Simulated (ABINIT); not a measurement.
# HfN (Fm-3m) in ABINIT: notebook, part 2 of 2

ABINIT 10.8.3 (patched build). Earlier steps stand in the parts before.

### 4 Equation of state, BP86

Contents of run.abi:

```
# Datasets: one volume each
ndtset 7
getwfk -1
scalecart1 3*0.9795861087
scalecart2 3*0.9864848297
scalecart3 3*0.9932883884
scalecart4 3*1.0000000000
scalecart5 3*1.0066227096
scalecart6 3*1.0131594038
scalecart7 3*1.0196128224

# Pseudopotentials
pp_dirpath "./"
pseudos "Hf.GGA_PBE-JTH.xml, N.GGA_PBE-JTH.xml"

# Structure
acell 3.1904657967 3.1904657967 3.1904657967 Angstrom
rprim
     0.0000000000     0.7071067812     0.7071067812
     0.7071067812     0.0000000000     0.7071067812
     0.7071067812     0.7071067812     0.0000000000
ntypat 2
znucl 72 7
natom 2
typat 1 2
xred
     0.0000000000     0.0000000000     0.0000000000
     0.5000000000     0.5000000000     0.5000000000

# Plane-wave basis
ecut 26.0
pawecutdg 48.0

# k points
kptopt 1
ngkpt 10 10 10
nshiftk 1
shiftk 0.0 0.0 0.0

# Exchange and correlation
ixc -106132

# Bands and occupations
nband 13
occopt 3
tsmear 0.00183747

# SCF cycle
nstep 100
tolvrs 1.0e-9

# Output
iomode 3
prtwf 1
prtden 0
prteig 0
prtebands 0
```

Potentials or basis: JTH PAW PBE v2.0.

Run with:

```bash
$ abinit run.abi > log 2>&1
```

run.abo:

```text
.Version 10.8.3 of ABINIT
 DATASET    1 : space group Fm -3 m (#225); Bravais cF (face-center cubic)
================================================================================
 Values of the parameters that define the memory need for DATASET  1.
     intxc =       0    ionmov =       0      iscf =      17    lmnmax =      18
     lnmax =       6     mgfft =      30  mpssoang =       3    mqgrid =    3001
     natom =       2  nloc_mem =       2    nspden =       1   nspinor =       1
    nsppol =       1      nsym =      48    n1xccc =       1    ntypat =       2
    occopt =       3   xclevel =       2
       mpw =         938          nfft =       27000          nkpt =          47
 PAW method is used; the additional fine FFT grid is defined by:
   mgfftf=        40    nfftf =     64000
================================================================================
================================================================================
[... 71 lines left out ...]
 DATASET    7 : space group Fm -3 m (#225); Bravais cF (face-center cubic)
================================================================================
 Values of the parameters that define the memory need for DATASET  7.
     intxc =       0    ionmov =       0      iscf =      17    lmnmax =      18
     lnmax =       6     mgfft =      30  mpssoang =       3    mqgrid =    3001
     natom =       2  nloc_mem =       2    nspden =       1   nspinor =       1
    nsppol =       1      nsym =      48    n1xccc =       1    ntypat =       2
    occopt =       3   xclevel =       2
       mpw =        1055          nfft =       27000          nkpt =          47
 PAW method is used; the additional fine FFT grid is defined by:
[... 1404 lines left out ...]
            acell      6.0291065698E+00  6.0291065698E+00  6.0291065698E+00 Bohr
           etotal1    -6.0255549010E+01
           etotal2    -6.0257903150E+01
           etotal3    -6.0259498848E+01
           etotal4    -6.0260413521E+01
           etotal5    -6.0260710884E+01
           etotal6    -6.0260454833E+01
           etotal7    -6.0259700759E+01
            fcart1    -0.0000000000E+00 -0.0000000000E+00 -0.0000000000E+00
                      -0.0000000000E+00 -0.0000000000E+00 -0.0000000000E+00
            fcart2    -0.0000000000E+00 -0.0000000000E+00 -0.0000000000E+00
                      -0.0000000000E+00 -0.0000000000E+00 -0.0000000000E+00
            fcart3    -0.0000000000E+00 -0.0000000000E+00 -0.0000000000E+00
                      -0.0000000000E+00 -0.0000000000E+00 -0.0000000000E+00
            fcart4    -0.0000000000E+00 -0.0000000000E+00 -0.0000000000E+00
                      -0.0000000000E+00 -0.0000000000E+00 -0.0000000000E+00
            fcart5    -0.0000000000E+00 -0.0000000000E+00 -0.0000000000E+00
                      -0.0000000000E+00 -0.0000000000E+00 -0.0000000000E+00
[... 38 lines left out ...]
                       0.0000000000E+00  0.0000000000E+00  0.0000000000E+00
           xangst1     0.0000000000E+00  0.0000000000E+00  0.0000000000E+00
                       2.2099462613E+00  2.2099462613E+00  2.2099462613E+00
           xangst2     0.0000000000E+00  0.0000000000E+00  0.0000000000E+00
                       2.2255097758E+00  2.2255097758E+00  2.2255097758E+00
           xangst3     0.0000000000E+00  0.0000000000E+00  0.0000000000E+00
                       2.2408586043E+00  2.2408586043E+00  2.2408586043E+00
           xangst4     0.0000000000E+00  0.0000000000E+00  0.0000000000E+00
                       2.2560000000E+00  2.2560000000E+00  2.2560000000E+00
           xangst5     0.0000000000E+00  0.0000000000E+00  0.0000000000E+00
                       2.2709408329E+00  2.2709408329E+00  2.2709408329E+00
           xangst6     0.0000000000E+00  0.0000000000E+00  0.0000000000E+00
                       2.2856876150E+00  2.2856876150E+00  2.2856876150E+00
           xangst7     0.0000000000E+00  0.0000000000E+00  0.0000000000E+00
                       2.3002465274E+00  2.3002465274E+00  2.3002465274E+00
             xred      0.0000000000E+00  0.0000000000E+00  0.0000000000E+00
                       5.0000000000E-01  5.0000000000E-01  5.0000000000E-01
 Calculation completed.
```

What came out:

| Property | Result |
| --- | --- |
| Equilibrium volume | 11.72 Å³/atom |
| Bulk modulus | 267 GPa |
| Pressure derivative of the bulk modulus | 4.3 |

Energy against volume, from the lowest point:
```tsv
volume (Å³/atom)	energy (meV/atom)
10.793	70.23
11.023	38.20
11.252	16.49
11.482	4.05
11.712	0.00
11.941	3.48
12.171	13.74
```

Caveat: pressures at fixed basis lie under the slope of the energies; the PAW data sets were made with another functional, which shifts forces and pressure a little.

### 5 Band structure, LDA-PZ, spin-orbit coupling, no magnetisation

Contents of run.abi:

```
# Datasets: ground state, then fixed potential
ndtset 2

# Pseudopotentials
pp_dirpath "./"
pseudos "Hf.LDA_PW-JTH.xml, N.LDA_PW-JTH.xml"

# Structure
acell 3.1904657967 3.1904657967 3.1904657967 Angstrom
rprim
     0.0000000000     0.7071067812     0.7071067812
     0.7071067812     0.0000000000     0.7071067812
     0.7071067812     0.7071067812     0.0000000000
ntypat 2
znucl 72 7
natom 2
typat 1 2
xcart
     0.0000000000     0.0000000000     0.0000000000
     4.2632221372     4.2632221372     4.2632221372

# Plane-wave basis
ecut 25.0
pawecutdg 47.0

# Exchange and correlation
ixc 2

# Bands and occupations
occopt 3
tsmear 0.05 eV

# Spin
nspinor 2
nspden 1
pawspnorb 1

# SCF cycle
nstep 100

# Output
iomode 3
prtwf 0
prteig 0
prtebands 0
enunit 1
prtden1 1

# Dataset 1
kptopt1 4
ngkpt1 10 10 10
nshiftk1 1
shiftk1 0.0 0.0 0.0
nband1 26
tolvrs1 1.0e-9

# Dataset 2: bands along G-X-W-K-G-L-U-W-L-K
iscf2 -2
getden2 1
nband2 38
nbdbuf2 8
tolwfr2 1.0e-11
kptopt2 -9
ndivsm2 6
prteig2 1
prtvol2 -3
kptbounds2
     0.0000000000     0.0000000000     0.0000000000
     0.5000000000     0.0000000000     0.5000000000
     0.5000000000     0.2500000000     0.7500000000
     0.3750000000     0.3750000000     0.7500000000
     0.0000000000     0.0000000000     0.0000000000
     0.5000000000     0.5000000000     0.5000000000
     0.6250000000     0.2500000000     0.6250000000
     0.5000000000     0.2500000000     0.7500000000
     0.5000000000     0.5000000000     0.5000000000
     0.3750000000     0.3750000000     0.7500000000
```

Potentials or basis: JTH PAW LDA v2.0.

Run with:

```bash
$ abinit run.abi > log 2>&1
```

It converged, with:

| Item | Value |
| --- | --- |
| Free energy | -1645.9637 eV |
| Band gap on the k mesh | none (metal or under the smearing width) |
| Valence electrons inside the program's atomic spheres | Hf 9.71; N 2.56 |

Levels at the corners of the path, in eV from the Fermi level:
| point | band 13 | band 14 | band 15 | band 16 | band 17 | band 18 | band 19 | band 20 |
| --- | --- | --- | --- | --- | --- | --- | --- | --- |
| Γ | -2.92 | -2.92 | -2.92 | -2.92 | -0.54 | -0.54 | -0.54 | -0.54 |
| X | -3.87 | -3.87 | -3.74 | -3.74 | -3.44 | -3.44 | 4.00 | 4.00 |
| W | -5.70 | -5.70 | -5.14 | -5.14 | 1.03 | 1.03 | 1.16 | 1.16 |
| K | -5.46 | -5.46 | -4.89 | -4.89 | -0.89 | -0.89 | 3.81 | 3.81 |
| Γ | -2.92 | -2.92 | -2.92 | -2.92 | -0.54 | -0.54 | -0.54 | -0.54 |
| L | -6.24 | -6.24 | -6.18 | -6.18 | 3.19 | 3.19 | 3.56 | 3.56 |
| U | -5.46 | -5.46 | -4.89 | -4.89 | -0.89 | -0.89 | 3.81 | 3.81 |
| W | -5.70 | -5.70 | -5.14 | -5.14 | 1.03 | 1.03 | 1.16 | 1.16 |
| L | -6.24 | -6.24 | -6.18 | -6.18 | 3.19 | 3.19 | 3.56 | 3.56 |
| K | -5.46 | -5.46 | -4.89 | -4.89 | -0.89 | -0.89 | 3.81 | 3.81 |

Caveat: the cutoff is too short for stress, so the log's stress isn't used.

### 6 Summary

| task | level | potentials or basis | spin | cutoff (eV) | fine-grid cutoff | gap on the mesh (eV) | pressure (GPa) |
| --- | --- | --- | --- | --- | --- | --- | --- |
| band structure | revPBE | JTH PAW PBE v2.0 | off | 707 | 1306.15 eV | none | 8.2 |
| band structure | PBEsol | JTH PAW PBE v2.0 | off | 707 | 1306.15 eV | none | -3.3 |
| equation of state | BP86 | JTH PAW PBE v2.0 | off | 707 | 1306.15 eV | - | - |
| band structure | LDA-PZ | JTH PAW LDA v2.0 | SOC, no magnetisation | 680 | 1278.94 eV | none | - |

Alike in all rows: cell as given; k mesh 10 × 10 × 10; smearing fermi-dirac 0.05 eV.

Caveats: the PAW data sets were made with another functional, which shifts forces and pressure a little (some runs); spin-orbit coupling is left out, which moves the levels of the heavy elements (some runs); pressures at fixed basis lie under the slope of the energies (some runs).

Total energies depend on the potentials used, so only differences within one code and one set of settings carry meaning.
